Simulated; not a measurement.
# TaN (P6_3/mmc): reference runs

How does TaN come out in PBE? The cell is run as given and disturbed.

Everything below comes from runs of the program. Logs are shortened: lines on timing, memory, paths and dates and some standing lists are left out, and cuts for length are marked.

### Step 1. Starting point

Symmetry: P6_3/mmc, No. 194, hexagonal system. The conventional cell has a = 3.048 Å, b = 3.048 Å, c = 4.918 Å, α = 90.00°, β = 90.00°, γ = 120.00°. Around Ta (site symmetry -3m) lie 6 N at 2.15 Å and 2 Ta at 2.46 Å. Around N (site symmetry -6m2) lie 6 Ta at 2.15 Å.

### Step 2. Single point, PBE

Contents of input.yaml:

```yaml
crystal:
  lattice:
    - [3.04800184, 0.0, 0.0]
    - [-1.52400092, 2.63964703, 0.0]
    - [0.0, 0.0, 4.91799978]
  atoms:
    - { symbol: Ta, position: [0.0, 0.0, 0.0] }
    - { symbol: Ta, position: [0.0, 0.0, 0.5] }
    - { symbol: "N", position: [0.3333333333, 0.6666666667, 0.25] }
    - { symbol: "N", position: [0.6666666667, 0.3333333333, 0.75] }
hamiltonian:
  xc: pbe
  pseudopotentials: { kind: paw }
kpoints:
  mp_grid: { grid: [10, 10, 6] }
scf:
  occupations: { method: fermi_dirac, width: 0.05 }
output:
  forces: true
  stress: true
  eigenvalues: true
  write_density: true
  write_potential: true
  elf: true
  volumetric_format: npy
```

Potentials or basis: built-in PAW.

Run with:

```
> dft run input.yaml --threads 2 --pin off --max-ram 5632MiB --backend cpu --events-out ev --progress --plain --runs-dir out
```

What it wrote:

```text
Warning: RAYON_NUM_THREADS=2 ignored (pool sized by the plan → 2); use --threads N
Engine: dft, x86_64-unknown-linux-gnu
Pseudopotentials: kind: paw
Pseudopotential: Ta, paw, valence charge 13, recommended cutoff 420 eV (normal), Ta.paw
Pseudopotential: N, paw, valence charge 5, recommended cutoff 420 eV (normal), N.paw
Functional definition: PBE
  parameter kappa = 0.804
  parameter beta = 0.06672455060314922
  exchange = pbe_x(kappa = kappa, mu = beta*pi^2/3)
  correlation = pbe_c(beta = beta)
Crystal: 4 atoms, lattice volume = 39.569 Å³
Basis set: ecut = 420 eV, 785 PW (Γ), exchange–correlation on 48×48×72 points (8 copies of the dense FFT grid, shifted against one another)
Bands: 22, of which v1, the nominal top of the filled ones, is band 18 counted from 1 (17 counted from 0)
Symmetry: 24 space group operations
Space group: P63/mmc (ITA 194), of the structure as read, at distance tolerance 3.4e-5 Å
k-points: 56 of 600
Non-local potential: Ta, projectors of the file, l = 0: 3, l = 1: 2, l = 2: 2, l = 3: 1
Non-local potential: N, projectors of the file, l = 0: 2, l = 1: 2, l = 2: 1
PAW form: soft (Blöchl's): semilocal exchange-correlation on the pseudo side does not see the compensation charge
PAW one-centre angular grid: Ta, 590 points (default); XC on 64 Gauss nodes
PAW one-centre angular grid: N, 110 points (default); XC on 64 Gauss nodes
Initial density: superposition of atomic densities (neutral atoms: chi_scale 0, normalization atom), corrected by the library's trained network
Initial wavefunctions: pseudopotential atomic-orbital guess
Functional: x = pbe(κ = 0.804, μ = 0.2195149727645171), c = pbe(β = 0.06672455060314922)
SCF iter   1: F=—  HF=-20633.513526 eV  |F-HF|=—  |Δ(HF+E_count)|=         —  Δρ=1.52e-2  dr2=4.34e-2  ethr=1.77e-3  ⟨swp⟩=6.0  Hψ=12432  notcnv=0  defer=8
automatic band count: the SCF goes on with 26 bands, as 22 were too few: the levels above may hold too much charge
preconditioner: auto → Kerker (q_TF=auto, 2.686 Å⁻¹)  [metal: Δε(μ)=0.047 eV  Ē_g=11.904 eV  σ=0.050 eV  W_gap=0.22  n_scr=10 (ndim 8)  ℏωp=26.4 eV  f_vac=0.000  D(μ)=2.15/eV (n_scr^D=22)]
SCF iter   2: F=—  HF=-20633.506092 eV  |F-HF|=—  |Δ(HF+E_count)|=   7.43e-3  Δρ=8.84e-3  dr2=1.50e-2  ethr=1.20e-4  ⟨swp⟩=1.0  Hψ=1907  notcnv=0  defer=44
SCF iter   3: F=—  HF=-20633.502667 eV  |F-HF|=—  |Δ(HF+E_count)|=   3.42e-3  Δρ=5.60e-4  dr2=3.95e-5  ethr=4.17e-5  ⟨swp⟩=2.5  Hψ=2175  notcnv=0  defer=44
SCF iter   4: F=—  HF=-20633.502710 eV  |F-HF|=—  |Δ(HF+E_count)|=   4.29e-5  Δρ=7.70e-5  dr2=1.38e-6  ethr=1.10e-7  ⟨swp⟩=2.2  Hψ=2256  notcnv=0  defer=44
iter 5 did not close the SCF: its close was put off for the readings that it lacked (scf_convergence_deferred on its scf_iter line)
SCF iter   5: F=-20633.502710 eV  HF=-20633.502710 eV  |F-HF|=6.64e-9  |Δ(HF+E_count)|=   2.27e-7  Δρ=1.59e-5  dr2=7.58e-8  ethr=3.83e-9  ⟨swp⟩=2.4  Hψ=1921  notcnv=0  defer=44
SCF iter   6: F=-20633.502710 eV  HF=-20633.502710 eV  |F-HF|=2.40e-10  |Δ(HF+E_count)|=   5.33e-9  Δρ=2.75e-6  dr2=2.33e-9  ethr=2.11e-10  ⟨swp⟩=10.0  Hψ=9082  notcnv=0
SCF 1 converged in 6 iterations: F = -20633.502710 eV  dr2 = 2.33e-9
SCF converged after 6 iterations
Free energy (F): -20633.502710 eV
Harris-Foulkes:  -20633.502710 eV  (|F-HF|=2.40e-10)
Internal energy: -20633.485596 eV  (E = F + TS)
E sigma→0 (E₀):  -20633.494153 eV
Entropy (-TS):   -0.017113 eV (-4.278 meV/atom)
Fermi energy:    22.919704 eV
--- Per-component energies (eV) ---
  E_band       = -33.015231
  E_kinetic    = 1021.819288
  E_local      = -1150.208541  (includes V_loc(G=0)·N_el)
  E_nonlocal   = 125.279350
  E_hartree    = 405.862328
  E_xc         = -565.389918
  E_vxc        = -572.030464  (∫ρ·V_xc dr)
  E_paw        = -17052.223498  (= ΣΔE_a)
  E_vpaw       = -269.599550  (= ΣTr[D̂ρ^β])
  E_aug_tail   = 0.000547  (compensation charges beyond the density's cutoff)
  E_ewald      = -3418.625152
  E_smearing   = -0.017113  (= −TS)
  E_closure    = 0.000000  (closes the sum)
  Σ components = -20633.502710   (vs F -20633.502710, Δ=0.00e0)
--- Forces (eV/Å), atoms counted from 1 ---
  atom   1  Ta     0.00000000     0.00000000    -0.00000000
  atom   2  Ta     0.00000000     0.00000000     0.00000000
  atom   3  N      0.00000000    -0.00000000     0.00000000
  atom   4  N      0.00000000     0.00000000     0.00000000
  max |Σ_I F_I| component: 1.05e-30 eV/Å
--- Stress (GPa, compression-positive) ---
       32.042036       0.000000       0.000000
        0.000000      32.042036       0.000000
        0.000000       0.000000     114.259016
  P = ⅓ Tr σ = 59.4477 GPa (594.477 kbar)
--- Band table (eV; the first three rows and the last of 56) ---
  k-point 0: bands = ["-45.9058", "-45.6003", "-14.2027", "-12.3382", "-12.3382", "-11.9629", "-11.9629", "-11.1515", "3.9820", "7.3515", "12.8319", "15.0625", "15.0625", "17.6804", "19.3096", "19.3096", "19.3289", "21.1096", "21.1096", "22.3446", "22.3446", "25.7514", "27.2966", "28.0137", "28.0137", "29.6096"]
  k-point 1: bands = ["-45.8857", "-45.6211", "-14.0280", "-12.3141", "-12.3141", "-11.9891", "-11.9891", "-11.3954", "4.1806", "7.0323", "13.2585", "15.2406", "15.2406", "17.6334", "18.6963", "18.6963", "19.4699", "21.3442", "21.3442", "22.9542", "22.9542", "26.2168", "27.0777", "27.4187", "27.4187", "29.0646"]
  k-point 2: bands = ["-45.8305", "-45.6777", "-13.5337", "-12.2475", "-12.2475", "-12.0599", "-12.0599", "-12.0249", "4.7168", "6.2993", "14.2982", "15.7581", "15.7581", "16.8485", "17.6009", "17.6009", "20.7298", "22.0178", "22.0178", "23.5936", "23.5936", "25.5197", "26.7879", "26.7879", "27.2680", "28.5792"]
  k-point 55: bands = ["-45.6973", "-45.6973", "-12.7978", "-12.7978", "-12.6348", "-12.6348", "-12.6082", "-12.6082", "6.2848", "6.2848", "14.6156", "14.6156", "15.8795", "15.8795", "17.0277", "17.0277", "22.4064", "22.4064", "24.2456", "24.2456", "25.6111", "25.6111", "27.9879", "27.9879", "31.2996", "31.2996"]
```

Wall time 4.3 s (2 threads of Intel Xeon at 2.50GHz (Skylake/Cascade Lake), shared host); peak memory 0.38 GiB.

Results:

```yaml
Free_energy: -20633.5027 eV
Pressure: 59.4 GPa
Band_gap_on_the_k_mesh: none (metal or under the smearing width)
```

Stress tensor (GPa, compression positive):
```
 32.04   0.00   0.00
  0.00  32.04   0.00
  0.00   0.00 114.26
```

Caveat: the pressure on the cell as given is tens of GPa; the pressure holds a Pulay correction of +0.6 GPa for the finite cutoff.

### Step 3. Single point, PBE (atoms moved at random, drawn with an rms of 0.05 Å)

Contents of input.yaml:

```yaml
crystal:
  lattice:
    - [3.04800184, 0.0, 0.0]
    - [-1.52400092, 2.63964703, 0.0]
    - [0.0, 0.0, 4.91799978]
  atoms:
    - { symbol: Ta, position: [0.017601, -0.005216, -0.009313] }
    - { symbol: Ta, position: [0.003246, -0.000333, 0.499045] }
    - { symbol: "N", position: [0.323996, 0.659941, 0.257044] }
    - { symbol: "N", position: [0.663492, 0.33394, 0.744439] }
hamiltonian:
  xc: pbe
  pseudopotentials: { kind: paw }
kpoints:
  mp_grid: { grid: [10, 10, 6] }
scf:
  occupations: { method: fermi_dirac, width: 0.05 }
output:
  forces: true
  stress: true
  eigenvalues: true
```

Potentials or basis: built-in PAW.

Run with:

```
> dft run input.yaml --threads 2 --pin off --max-ram 5632MiB --backend cpu --events-out ev --progress --plain --runs-dir out
```

It took 18 s on 2 threads of Intel Xeon at 2.50GHz (Skylake/Cascade Lake), shared host; peak memory 0.55 GiB.

It converged, with:

| Quantity | Value |
| --- | --- |
| Free energy | -20633.4048 eV |
| Pressure | 60.8 GPa |
| Largest force | 2.024 eV/Å |
| Band gap on the k mesh | none (metal or under the smearing width) |

Forces on the atoms (eV/Å):
```
Ta  -0.803  0.077  1.856
Ta  -0.354 -0.100 -1.398
N    0.567  0.121 -0.809
N    0.591 -0.098  0.351
```

Stress tensor (GPa, compression positive):
```
 31.50   0.26  -0.50
  0.26  34.71  -0.64
 -0.50  -0.64 116.11
```

Levels at points of the mesh, in eV from the Fermi level:
```tsv
k point	band 16	band 17	band 18	band 19	band 20	band 21
(0.00, 0.00, 0.00)	-3.69	-3.58	-1.74	-1.71	-0.55	-0.48
(0.00, 0.00, -0.50)	-6.01	-0.35	-0.18	0.05	0.10	0.29
(0.00, -0.50, 0.00)	-5.10	-4.16	0.21	1.55	2.41	3.92
(0.00, -0.50, -0.50)	-5.95	-1.65	-1.38	2.76	3.12	3.31
(-0.50, 0.00, 0.00)	-5.06	-4.30	0.30	1.56	2.43	3.91
(-0.50, 0.00, -0.50)	-5.98	-1.61	-1.36	2.78	3.16	3.29
(-0.50, -0.50, 0.00)	-4.91	-4.28	0.30	1.59	2.43	3.93
(-0.50, -0.50, -0.50)	-5.98	-1.62	-1.29	2.79	3.18	3.24
```

Caveat: the cell as given lies far from equilibrium; the pressure holds a Pulay correction of +0.6 GPa for the finite cutoff. The run has no spin-orbit coupling, so splittings on Ta are missing.
